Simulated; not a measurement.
## TaRu: zone-centre modes under pressure

TaRu, Pm-3m, a = 3.142 Å. The structure is a COD entry; whether it is the stable form wasn't checked. The program: PBEsol, PAW, 420 eV, Γ-centred 14×14×14 mesh on 2 atoms, Fermi-Dirac smearing 0.15 eV; no spin polarisation. Cell and atoms are relaxed at each pressure with the symmetry kept; optical modes at Γ by linear response, in cm⁻¹, the highest.

```tsv
P (GPa)	V (Å³/atom)	ω1
0	15.510	145.6
8	15.082	?
25	14.338	181.8
```

**Question.** Get the mode's Grüneisen parameter γ = −d ln ω/d ln V from the other rows and predict the missing frequency.

**Answer.** ln(V/V0) = 0.0000, -0.0280, -0.0786; a line through ln(ω/ω0) of the 2 known rows gives ω1: γ = 2.825, predicted 157.6, computed 158.7. The miss is 0.7 %, or 9 % of the shift under pressure, so a constant γ serves at that level. In a metal these frequencies hang on the mesh and smearing.

Spin–orbit coupling is left out, which can shift energies with elements as heavy as these.

Time and hardware: 3 timed runs behind this (PBEsol phonon) took 51 to 53 s of wall time each, on one thread of Arm Neoverse V1 or Intel Xeon Platinum 8175M (Skylake/Cascade Lake). The hosts were shared, and the program was a development build.
